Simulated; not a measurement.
# SiNi2O4: searching below the plain SCF

Plain starts of SiNi2O4 have been run. Do the further runs listed below go lower? The cell (14 atoms) is SiNi2O4 in its experimental structure (space group Fd-3m). Source: COD entry 9000729.

The COD cell was measured well above room temperature, so it is larger than a cold one.

Computed with an electronic-structure code (DFT PBE, PAW, plane waves, scalar-relativistic, unless a step's input says otherwise).

### 1 The structure to begin with

It takes space group Fd-3m (No. 227, cubic). The conventional cell has a = 8.095 Å, b = 8.095 Å, c = 8.095 Å, α = 90.00°, β = 90.00°, γ = 90.00°. Ni (site symmetry -3m) has 6 O at 2.08 Å in its first shell of neighbours. Si (site symmetry -43m) is surrounded by 4 O at 1.66 Å. Around O (site symmetry 3m) lie 1 Si at 1.66 Å and 3 Ni at 2.08 Å.

Coordinates:

```cif
data_structure
_symmetry_space_group_name_H-M 'Fd-3m:1'
_symmetry_Int_Tables_number 227
_cell_length_a 8.0950
_cell_length_b 8.0950
_cell_length_c 8.0950
_cell_angle_alpha 90.000
_cell_angle_beta 90.000
_cell_angle_gamma 90.000
_cell_volume 530.46
loop_
_atom_site_label
_atom_site_type_symbol
_atom_site_symmetry_multiplicity
_atom_site_Wyckoff_symbol
_atom_site_fract_x
_atom_site_fract_y
_atom_site_fract_z
_atom_site_occupancy
Ni1 Ni 16 d 0.12500 0.62500 0.12500 1
Si1 Si 8 a 0.25000 0.25000 0.25000 1
O1 O 32 e 0.36850 0.36850 0.36850 1
```

In tables a label like O14 counts atoms in the order of input.yaml; a structure file may count by element.

Known so far: 11 plain starts ended in 4 states. The lowest came from “spin on, no moments given (the program may seed its own), plain SCF”: ferromagnetic, site moments Ni1 1.57, Ni2 1.57, Ni3 1.57, Ni4 1.57 μB, total 8.00 μB per cell, a gap of 1.18 eV on the k-mesh, free energy -29171.1595 eV.

Runs to come: parallel moments, default search for lower states; opposed moments +---, default search for lower states; the moments typed in its input, symmetry off, plain SCF; the moments typed in its input, standard search for lower states.

A plain SCF has the search for lower states switched off and ends at the first converged state. The default search lets the program follow hints of a lower state (another filling of open shells, a soft direction), where it sees any. The standard and full searches may also try other magnetic orders and fillings, and need not reach the lowest state. With a search on, the program may also reshape the start on open shells. Ends within 0.2 meV/atom and 0.1 μB count as one state.

Moments by site are taken inside atomic spheres; the rest lies between them.

### 2 Parallel moments, default search for lower states

input.yaml reads:

```yaml
crystal:
  lattice:
    - [0.0, 4.0475, 4.0475]
    - [4.0475, 0.0, 4.0475]
    - [4.0475, 4.0475, 0.0]
  atoms:
    - { symbol: Ni, position: [0.125, 0.125, 0.125], spin: 2.0 }
    - { symbol: Ni, position: [0.625, 0.125, 0.125], spin: 2.0 }
    - { symbol: Ni, position: [0.125, 0.125, 0.625], spin: 2.0 }
    - { symbol: Ni, position: [0.125, 0.625, 0.125], spin: 2.0 }
    - { symbol: Si, position: [0.75, 0.75, 0.75] }
    - { symbol: Si, position: [0.5, 0.5, 0.5] }
    - { symbol: O, position: [0.8685, 0.8685, 0.8685] }
    - { symbol: O, position: [0.8555, 0.3815, 0.3815] }
    - { symbol: O, position: [0.8685, 0.8685, 0.3945] }
    - { symbol: O, position: [0.3815, 0.8555, 0.3815] }
    - { symbol: O, position: [0.3945, 0.8685, 0.8685] }
    - { symbol: O, position: [0.3815, 0.3815, 0.3815] }
    - { symbol: O, position: [0.8685, 0.3945, 0.8685] }
    - { symbol: O, position: [0.3815, 0.3815, 0.8555] }
magnetization:
  spin_polarized: true
hamiltonian:
  xc: pbe
  pseudopotentials: { kind: paw }
basis:
  ecutwfc: 420
kpoints:
  mp_grid: { grid: [3, 3, 3] }
scf:
  occupations: { method: fermi_dirac, width: 0.05 }
output:
  forces: true
  stress: true
```

Run with:

```console
dft run input.yaml --threads 4 --pin off --max-ram 9216MiB --backend cpu --events-out ev --progress --plain --runs-dir out
```

The log of the run, cut to the lines that bear on the results:

```text
[...]
Pseudopotentials: kind: paw
Pseudopotential: Ni, paw, valence charge 18, recommended cutoff 420 eV (normal), Ni.paw
Pseudopotential: Si, paw, valence charge 4, recommended cutoff 420 eV (normal), Si.paw
Pseudopotential: O, paw, valence charge 6, recommended cutoff 420 eV (normal), O.paw
Functional definition: PBE
[...]
Crystal: 14 atoms, lattice volume = 132.614 Å³
Basis set: ecut = 420 eV, 2637 PW (Γ), exchange–correlation on 80×80×80 points (8 copies of the dense FFT grid, shifted against one another)
Bands: 82, of which v1, the nominal top of the filled ones, is band 64 counted from 1 (63 counted from 0)
Symmetry: 48 space group operations
Space group: Fd-3m (ITA 227), of the structure as read, at distance tolerance 5.1e-5 Å
Magnetic group: BNS 227.128 (UNI 1630), of the structure as read, at distance tolerance 5.1e-5 Å
k-points: 4 of 27
[...]
Starting moments: Σ|m| = 8 μB on 4 of 14 sites
[...]
SCF iter   1: F=—  HF=-29172.349114 eV  |F-HF|=—  |Δ(HF+E_count)|=         —  Δρ=2.17e-1 (↑5.64e-2 ↓2.17e-1)  dr2=8.40e1  dr2_m=8.83e0  M=4.913 μB ∫|m|=4.927 μB  β_m=0.30  ethr=3.10e-3  ⟨swp⟩=6.0  Hψ=2370  notcnv=0  defer=2
[...]
spin=Collinear: Kerker preconditioning applied to the charge; magnetization (m = ρ↑ − ρ↓) channel mixes plain (no charge-response kernel on spin).
[...]
spin=Collinear: Resta preconditioning applied to the charge; magnetization (m = ρ↑ − ρ↓) channel mixes plain (no charge-response kernel on spin).
[...]
SCF iter  13: F=-29171.159478 eV  HF=-29171.159478 eV  |F-HF|=3.86e-10  |Δ(HF+E_count)|=   1.26e-8  Δρ=1.07e-6 (↑4.67e-7 ↓1.07e-6)  dr2=1.66e-9  dr2_m=2.87e-10  M=8.000 μB ∫|m|=8.204 μB  ethr=6.14e-12  ⟨swp⟩=1.8  Hψ=1900  notcnv=0
[...]
SCF converged after 13 iterations
Magnetization: 8.0000 μB (68.0000 up, 60.0000 down)
Absolute magnetization: 8.1993 μB (∫|ρ↑−ρ↓|, with the PAW one-centre terms)
Spin contamination: 0.0092 ħ² per cell (⟨S²⟩ above its minimum at these occupations)
[...]
Free energy (F): -29171.159478 eV
[...]
E sigma→0 (E₀):  -29171.159476 eV
Entropy (-TS):   -0.000004 eV (-0.000 meV/atom)
Fermi energy:    11.574713 eV
[... 36 lines left out: energy terms, forces, stress ...]
```

Run time: 4 s. Hardware: 4 threads of Arm Neoverse V1, shared host; peak memory 0.53 GiB.

Nothing new: the 13 iterations lead to the state found in step 1 (ferromagnetic).

### 3 Opposed moments +---, default search for lower states

input.yaml, as its differences from that of step 2:

```diff
@@ -7,5 +7,5 @@
     - { symbol: Ni, position: [0.125, 0.125, 0.125], spin: 2.0 }
-    - { symbol: Ni, position: [0.625, 0.125, 0.125], spin: 2.0 }
-    - { symbol: Ni, position: [0.125, 0.125, 0.625], spin: 2.0 }
-    - { symbol: Ni, position: [0.125, 0.625, 0.125], spin: 2.0 }
+    - { symbol: Ni, position: [0.625, 0.125, 0.125], spin: -2.0 }
+    - { symbol: Ni, position: [0.125, 0.125, 0.625], spin: -2.0 }
+    - { symbol: Ni, position: [0.125, 0.625, 0.125], spin: -2.0 }
     - { symbol: Si, position: [0.75, 0.75, 0.75] }
```

Run with:

```console
dft run input.yaml --threads 4 --pin off --max-ram 9216MiB --backend cpu --events-out ev --progress --plain --runs-dir out
```

The log of the run:

```text
[... 13 lines as in an earlier run ...]
Symmetry: 12 space group operations
Space group: R-3m (ITA 166), of the structure as read, at distance tolerance 5.1e-5 Å
Magnetic group: BNS 166.97 (UNI 1327), of the structure as read, at distance tolerance 5.1e-5 Å
k-points: 6 of 27
[... 8 lines as in an earlier run ...]
Starting moments: Σ|m| = 8 μB on 4 of 14 sites
[... 2 lines as in an earlier run ...]
SCF iter   1: F=—  HF=-29172.479984 eV  |F-HF|=—  |Δ(HF+E_count)|=         —  Δρ=1.88e-1 (↑1.88e-1 ↓1.14e-1)  dr2=8.35e1  dr2_m=7.91e0  M=-2.344 μB ∫|m|=4.679 μB  β_m=0.30  ethr=3.10e-3  ⟨swp⟩=6.0  Hψ=3541  notcnv=0  defer=5
Mixer restart at iter 1: flushing history
preconditioner: auto → Kerker (q_TF=auto, 2.712 Å⁻¹)  [metal: Δε(μ)=0.011 eV  Ē_g=13.042 eV  σ=0.050 eV  W_gap=0.05  n_scr=58 (ndim 8)  ℏωp=31.6 eV  f_vac=0.000  D(μ)=12.25/eV (n_scr^D=168)]
[... 1 line as in an earlier run ...]
SCF iter   2: F=—  HF=-29172.789857 eV  |F-HF|=—  |Δ(HF+E_count)|=   3.10e-1  Δρ=5.72e-2 (↑5.72e-2 ↓4.89e-2)  dr2=1.35e1  dr2_m=1.07e0  M=-3.998 μB ∫|m|=7.359 μB  β_m=0.33  ethr=3.10e-3  ⟨swp⟩=3.2  Hψ=2198  notcnv=0  defer=68
preconditioner: auto → Resta (q_TF=auto, 2.712 Å⁻¹)  ε∞=6.7  [insulator: Δε(μ)=0.485 eV  Ē_g=13.206 eV  σ=0.050 eV  W_gap=0.97  n_scr=58 (ndim 8)  ℏωp=31.6 eV  f_vac=0.000  D(μ)=0.05/eV (n_scr^D=0)  ε∞_Penn≈6.7]
[... 1 line as in an earlier run ...]
SCF iter   3: F=—  HF=-29171.959275 eV  |F-HF|=—  |Δ(HF+E_count)|=   8.31e-1  Δρ=3.71e-2 (↑3.71e-2 ↓3.02e-2)  dr2=6.38e0  dr2_m=4.10e-1  M=-3.999 μB ∫|m|=7.423 μB  β_m=0.54  ethr=3.10e-3  ⟨swp⟩=2.7  Hψ=1541  notcnv=0  defer=70
SCF iter   4: F=—  HF=-29170.885760 eV  |F-HF|=—  |Δ(HF+E_count)|=    1.07e0  Δρ=1.30e-2 (↑1.30e-2 ↓9.52e-3)  dr2=2.96e-1  dr2_m=3.77e-2  M=-4.000 μB ∫|m|=7.653 μB  β_m=0.70  ethr=3.10e-3  ⟨swp⟩=3.0  Hψ=1709  notcnv=0  defer=69
SCF iter   5: F=—  HF=-29171.107422 eV  |F-HF|=—  |Δ(HF+E_count)|=         —  Δρ=1.21e-2 (↑1.21e-2 ↓7.69e-3)  dr2=2.17e-1  dr2_m=3.88e-2  M=-4.000 μB ∫|m|=7.702 μB  β_m=0.70  ethr=2.32e-4  ⟨swp⟩=3.1  Hψ=1721  notcnv=0  defer=76
Mixer restart at iter 5: flushing history
SCF iter   6: F=—  HF=-29171.154574 eV  |F-HF|=—  |Δ(HF+E_count)|=   4.72e-2  Δρ=5.93e-3 (↑4.88e-3 ↓5.93e-3)  dr2=7.50e-2  dr2_m=1.53e-3  M=-4.000 μB ∫|m|=7.674 μB  β_m=0.61  ethr=1.70e-4  ⟨swp⟩=3.0  Hψ=1927  notcnv=0  defer=76
SCF iter   7: F=—  HF=-29171.111607 eV  |F-HF|=—  |Δ(HF+E_count)|=   4.30e-2  Δρ=3.94e-3 (↑3.94e-3 ↓2.55e-3)  dr2=2.70e-2  dr2_m=4.04e-3  M=-4.000 μB ∫|m|=7.701 μB  β_m=0.66  ethr=5.86e-5  ⟨swp⟩=2.3  Hψ=2041  notcnv=0  defer=83
SCF iter   8: F=—  HF=-29171.110993 eV  |F-HF|=—  |Δ(HF+E_count)|=   6.13e-4  Δρ=9.53e-4 (↑9.53e-4 ↓6.37e-4)  dr2=1.82e-3  dr2_m=2.45e-4  M=-4.000 μB ∫|m|=7.697 μB  β_m=0.83  ethr=2.11e-5  ⟨swp⟩=2.0  Hψ=1223  notcnv=0  defer=83
SCF iter   9: F=—  HF=-29171.111516 eV  |F-HF|=—  |Δ(HF+E_count)|=   5.22e-4  Δρ=2.71e-4 (↑1.81e-4 ↓2.71e-4)  dr2=1.99e-4  dr2_m=1.77e-5  M=-4.000 μB ∫|m|=7.696 μB  β_m=0.84  ethr=1.42e-6  ⟨swp⟩=2.1  Hψ=1431  notcnv=0  defer=83
SCF iter  10: F=—  HF=-29171.111641 eV  |F-HF|=—  |Δ(HF+E_count)|=   1.25e-4  Δρ=2.48e-4 (↑2.48e-4 ↓1.84e-4)  dr2=1.32e-4  dr2_m=5.54e-6  M=-4.000 μB ∫|m|=7.695 μB  β_m=0.65  ethr=1.55e-7  ⟨swp⟩=2.0  Hψ=1734  notcnv=0  defer=83
SCF iter  11: F=—  HF=-29171.111611 eV  |F-HF|=—  |Δ(HF+E_count)|=   2.95e-5  Δρ=4.42e-5 (↑3.55e-5 ↓4.42e-5)  dr2=4.77e-6  dr2_m=1.52e-7  M=-4.000 μB ∫|m|=7.696 μB  β_m=0.68  ethr=1.03e-7  ⟨swp⟩=2.0  Hψ=1734  notcnv=0  defer=83
SCF iter  12: F=—  HF=-29171.111859 eV  |F-HF|=—  |Δ(HF+E_count)|=   2.48e-4  Δρ=1.12e-5 (↑1.08e-5 ↓1.12e-5)  dr2=3.24e-7  dr2_m=2.09e-8  M=-4.000 μB ∫|m|=7.696 μB  β_m=0.84  ethr=3.73e-9  ⟨swp⟩=2.0  Hψ=1641  notcnv=0  defer=83
SCF iter  13: F=—  HF=-29171.111860 eV  |F-HF|=—  |Δ(HF+E_count)|=   3.45e-7  Δρ=1.62e-6 (↑1.62e-6 ↓1.45e-6)  dr2=7.27e-9  dr2_m=2.69e-10  M=-4.000 μB ∫|m|=7.696 μB  β_m=0.88  ethr=2.53e-10  ⟨swp⟩=2.0  Hψ=1560  notcnv=0  defer=83
SCF iter  14: F=-29171.111860 eV  HF=-29171.111860 eV  |F-HF|=6.55e-10  |Δ(HF+E_count)|=   1.21e-8  Δρ=6.35e-7 (↑6.35e-7 ↓4.73e-7)  dr2=1.05e-9  dr2_m=6.76e-11  M=-4.000 μB ∫|m|=7.696 μB  ethr=5.68e-12  ⟨swp⟩=1.9  Hψ=2869  notcnv=0
SCF 1 converged in 14 iterations: F = -29171.111860 eV  dr2 = 1.05e-9
SCF converged after 14 iterations
Magnetization: -4.0000 μB (62.0000 up, 66.0000 down)
Absolute magnetization: 7.7128 μB (∫|ρ↑−ρ↓|, with the PAW one-centre terms)
Spin contamination: 1.9953 ħ² per cell (⟨S²⟩ above its minimum at these occupations)
Per-site moments (μB) at R_I (Å): [(1.5751292299974762, 0.8570514393712452), (-1.5733139215767062, 0.857051439371245), (-1.573313921576707, 0.857051439371245), (-1.573313921576705, 0.857051439371245), (-0.006157374872286059, 0.6853616251108695), (-0.00615737487228579, 0.6853616251108698), (-0.16244735215715994, 0.6853616251108695), (-0.05282794638201133, 0.6853616251108701), (-0.0528279463820113, 0.68536162511087), (-0.05282794638201117, 0.6853616251108701), (-0.0528279463820111, 0.68536162511087), (-0.16244735215716047, 0.6853616251108698), (-0.052827946382011055, 0.68536162511087), (-0.0528279463820113, 0.6853616251108701)]
Free energy (F): -29171.111860 eV
Harris-Foulkes:  -29171.111860 eV  (|F-HF|=6.55e-10)
Internal energy: -29171.111856 eV  (E = F + TS)
E sigma→0 (E₀):  -29171.111858 eV
Entropy (-TS):   -0.000003 eV (-0.000 meV/atom)
Fermi energy:    11.559919 eV
--- Per-component energies (eV) ---
  E_band       = -1518.341782
  E_kinetic    = 2607.332772
  E_local      = -20924.258176  (includes V_loc(G=0)·N_el)
  E_nonlocal   = 3006.828683
  E_hartree    = 8740.853196
  E_xc         = -1032.432953
  E_vxc        = -1274.699290  (∫ρ·V_xc dr)
  E_paw        = -8826.621947  (= ΣΔE_a)
  E_vpaw       = -2415.277421  (= ΣTr[D̂ρ^β])
  E_aug_tail   = 0.021967  (compensation charges beyond the density's cutoff)
  E_ewald      = -12742.835399
  E_smearing   = -0.000003  (= −TS)
  E_closure    = 0.000000  (closes the sum)
  Σ components = -29171.111860   (vs F -29171.111860, Δ=0.00e0)
--- Forces (eV/Å), atoms counted from 1 ---
  atom   1  Ni     0.00000000     0.00000000     0.00000000
  atom   2  Ni     0.00000000     0.00000000    -0.00000000
  atom   3  Ni     0.00000000     0.00000000     0.00000000
  atom   4  Ni     0.00000000     0.00000000    -0.00000000
  atom   5  Si    -0.01207625    -0.01207625    -0.01207625
  atom   6  Si     0.01207625     0.01207625     0.01207625
  atom   7  O      0.14850433     0.14850433     0.14850433
  atom   8  O     -0.13190668     0.13502028     0.13502028
  atom   9  O     -0.13502028    -0.13502028     0.13190668
  atom  10  O      0.13502028    -0.13190668     0.13502028
  atom  11  O      0.13190668    -0.13502028    -0.13502028
  atom  12  O     -0.14850433    -0.14850433    -0.14850433
  atom  13  O     -0.13502028     0.13190668    -0.13502028
  atom  14  O      0.13502028     0.13502028    -0.13190668
  max |Σ_I F_I| component: 2.78e-17 eV/Å
--- Stress (GPa, compression-positive) ---
        2.663497      -0.001323      -0.001323
       -0.001323       2.663497      -0.001323
       -0.001323      -0.001323       2.663497
  P = ⅓ Tr σ = 2.6635 GPa (26.635 kbar)
```

Run time: 6.1 s. Hardware: 4 threads of Arm Neoverse V1, shared host; peak memory 0.62 GiB.

The state reached is ferrimagnetic (magnetic neighbours of Ni1 with a moment over 0.3 of its own that point the other way: 6 of 6 at 2.86 Å, 12 of 12 at 4.96 Å), site moments Ni1 1.58, Ni2 -1.57, Ni3 -1.57, Ni4 -1.57 μB, total -4.00 μB per cell, a gap of 1.16 eV on the k-mesh. Against step 1, the lowest until now, it is 3.4 meV/atom higher.

### 4 The moments typed in its input, symmetry off, plain SCF

input.yaml, as its differences from that of step 3:

```diff
@@ -7,5 +7,5 @@
     - { symbol: Ni, position: [0.125, 0.125, 0.125], spin: 2.0 }
-    - { symbol: Ni, position: [0.625, 0.125, 0.125], spin: -2.0 }
-    - { symbol: Ni, position: [0.125, 0.125, 0.625], spin: -2.0 }
-    - { symbol: Ni, position: [0.125, 0.625, 0.125], spin: -2.0 }
+    - { symbol: Ni, position: [0.625, 0.125, 0.125], spin: 2.0 }
+    - { symbol: Ni, position: [0.125, 0.125, 0.625], spin: 2.0 }
+    - { symbol: Ni, position: [0.125, 0.625, 0.125], spin: 2.0 }
     - { symbol: Si, position: [0.75, 0.75, 0.75] }
@@ -20,2 +20,3 @@
     - { symbol: O, position: [0.3815, 0.3815, 0.8555] }
+  symmetry: { detect: false, time_reversal: true }
 magnetization:
@@ -31,2 +32,3 @@
   occupations: { method: fermi_dirac, width: 0.05 }
+  lower_state_search: "off"
 output:
@@ -34 +36,5 @@
   stress: true
+  write_density: true
+  write_potential: true
+  elf: true
+  volumetric_format: npy
```

Run with:

```console
dft run input.yaml --threads 4 --pin off --max-ram 9216MiB --backend cpu --events-out ev --progress --plain --runs-dir out
```

The log of the run, cut to the lines that bear on the results:

```text
[... 13 lines as in an earlier run ...]
Symmetry: 1 space group operations
k-points: 14 of 27 (time reversal used)
[... 8 lines as in an earlier run ...]
Starting moments: Σ|m| = 8 μB on 4 of 14 sites
[... 2 lines as in an earlier run ...]
SCF iter   1: F=—  HF=-29198.354800 eV  |F-HF|=—  |Δ(HF+E_count)|=         —  Δρ=3.58e-1 (↑8.04e-2 ↓3.58e-1)  dr2=2.16e2  dr2_m=2.66e1  M=1.152 μB ∫|m|=1.209 μB  β_m=0.30  ethr=3.10e-3  ⟨swp⟩=6.0  Hψ=8224  notcnv=0  defer=9
[...]
[... 1 line as in an earlier run ...]
[...]
[... 1 line as in an earlier run ...]
[...]
spin-set hold released at iteration 3 (the charge has settled, or the pull on large starting moments outlasts its swing): the magnetisation degrees of freedom join the quasi-Newton model from the next iteration; the mixer history was flushed
[...]
SCF iter  13: F=-29171.159478 eV  HF=-29171.159478 eV  |F-HF|=4.83e-8  |Δ(HF+E_count)|=   1.62e-7  Δρ=6.11e-6 (↑2.79e-6 ↓6.11e-6)  dr2=5.26e-8  dr2_m=5.13e-9  M=8.000 μB ∫|m|=8.204 μB  ethr=7.81e-11  ⟨swp⟩=13.2  Hψ=17956  notcnv=0
[...]
SCF converged after 13 iterations
Magnetization: 8.0000 μB (68.0000 up, 60.0000 down)
Absolute magnetization: 8.1993 μB (∫|ρ↑−ρ↓|, with the PAW one-centre terms)
Spin contamination: 0.0092 ħ² per cell (⟨S²⟩ above its minimum at these occupations)
[...]
Free energy (F): -29171.159478 eV
[...]
E sigma→0 (E₀):  -29171.159476 eV
Entropy (-TS):   -0.000004 eV (-0.000 meV/atom)
Fermi energy:    11.574704 eV
[... 41 lines left out: energy terms, forces, stress, bands ...]
```

Wall time 20 s (4 threads of Arm Neoverse V1, shared host); peak memory 0.65 GiB.

The run ends in the same state as step 1 (ferromagnetic); it took 13 iterations.

### 5 The moments typed in its input, standard search for lower states

input.yaml, as its differences from that of step 4:

```diff
@@ -20,3 +20,2 @@
     - { symbol: O, position: [0.3815, 0.3815, 0.8555] }
-  symmetry: { detect: false, time_reversal: true }
 magnetization:
@@ -32,3 +31,3 @@
   occupations: { method: fermi_dirac, width: 0.05 }
-  lower_state_search: "off"
+  lower_state_search: standard
 output:
```

Run with:

```console
dft run input.yaml --threads 4 --pin off --max-ram 9216MiB --backend cpu --events-out ev --progress --plain --runs-dir out
```

The log of the run, cut to the lines that bear on the results:

```text
the run goes by scf.lower_state_search standard: where its kind and settings allow, a search for a lower-energy state can add stability tests and further SCF calculations, which can take several times, in some runs tens of times, as long as the SCF (see the manual's entry of the key); [...]
[... 25 lines as in an earlier run ...]
Starting moments: Σ|m| = 8 μB on 4 of 14 sites
[... 2 lines as in an earlier run ...]
SCF iter   1: F=—  HF=-29172.349114 eV  |F-HF|=—  |Δ(HF+E_count)|=         —  Δρ=2.17e-1 (↑5.64e-2 ↓2.17e-1)  dr2=8.40e1  dr2_m=8.83e0  M=4.913 μB ∫|m|=4.927 μB  β_m=0.30  ethr=3.10e-3  ⟨swp⟩=6.0  Hψ=2370  notcnv=0  defer=2
[...]
[... 1 line as in an earlier run ...]
[...]
[... 2 lines as in an earlier run ...]
[...]
SCF iter  13: F=-29171.159478 eV  HF=-29171.159478 eV  |F-HF|=3.78e-10  |Δ(HF+E_count)|=   1.26e-8  Δρ=1.07e-6 (↑4.67e-7 ↓1.07e-6)  dr2=1.67e-9  dr2_m=2.87e-10  M=8.000 μB ∫|m|=8.204 μB  ethr=6.14e-12  ⟨swp⟩=11.8  Hψ=4383  notcnv=0
[...]
SCF converged after 13 iterations
Magnetization: 8.0000 μB (68.0000 up, 60.0000 down)
Absolute magnetization: 8.1993 μB (∫|ρ↑−ρ↓|, with the PAW one-centre terms)
Spin contamination: 0.0092 ħ² per cell (⟨S²⟩ above its minimum at these occupations)
[...]
Free energy (F): -29171.159478 eV
[...]
E sigma→0 (E₀):  -29171.159476 eV
Entropy (-TS):   -0.000004 eV (-0.000 meV/atom)
Fermi energy:    11.574713 eV
[... 41 lines left out: energy terms, forces, stress, bands ...]
```

Run time: 4.6 s. Hardware: 4 threads of Arm Neoverse V1, shared host; peak memory 0.54 GiB.

Nothing new: the 13 iterations lead to the state found in step 1 (ferromagnetic).

### 6 Comparing the starts

```
step  iterations  state  moments of Ni1 Ni2 Ni3 Ni4 (μB)  total (μB)  gap (eV)  pressure (GPa)  above lowest (meV/atom)
   1          15      1              1.57 1.57 1.57 1.57        8.00      1.18             2.6                      0.0
   2          13      1              1.57 1.57 1.57 1.57        8.00      1.18             2.6                      0.0
   3          14      2           1.58 -1.57 -1.57 -1.57       -4.00      1.16             2.7                      3.4
   4          13      1              1.57 1.57 1.57 1.57        8.00      1.18             2.6                      0.0
   5          13      1              1.57 1.57 1.57 1.57        8.00      1.18             2.6                      0.0
```

States are numbered from the lowest. Starts by step: 2 parallel moments, default search for lower states; 3 opposed moments +---, default search for lower states; 4 the moments typed in its input, symmetry off, plain SCF; 5 the moments typed in its input, standard search for lower states. Step 1 is the best of the earlier plain starts.

The 4 runs of this session took 35 s in all, from 4 s to 20 s each.

Decimal logarithm of the largest residual (eV) by iteration, counted through all cycles of a run:

```
iteration  step 2  step 3  step 4  step 5
        1     1.9     1.9     2.3     1.9
        2     1.1     1.1     1.1     1.1
        3     0.8     0.8     0.8     0.8
        4    -0.5    -0.5     0.5    -0.5
        5    -0.7    -0.7    -0.6    -0.7
        6    -1.2    -1.1    -0.6    -1.2
        7    -1.5    -1.6    -1.9    -1.5
        8    -2.5    -2.7    -2.6    -2.5
        9    -3.6    -3.7    -3.3    -3.6
       10    -4.6    -3.9    -4.8    -4.6
       12    -8.1    -6.5    -6.1    -8.1
       13    -8.8    -8.1    -7.3    -8.8
       14       -    -9.0       -       -
```

### 7 Results

```
         quantity                                                      value
  distinct states  2 from 5 converged runs, the best start of step 1 counted
     lowest state                                              ferromagnetic
      its moments                  Ni1 1.57, Ni2 1.57, Ni3 1.57, Ni4 1.57 μB
     total moment                                           8.00 μB per cell
gap on the k-mesh                                                    1.18 eV
         pressure                                                    2.6 GPa
    largest force                                                 0.250 eV/Å
       next state                         ferrimagnetic, 3.4 meV/atom higher
```

Nothing lower turns up: the best plain start stands. The 5 converged runs end in 2 distinct states. The best ferrimagnetic state lies 3.4 meV/atom above the best ferromagnetic one. These are lowest states among those tried, not proven ground states.
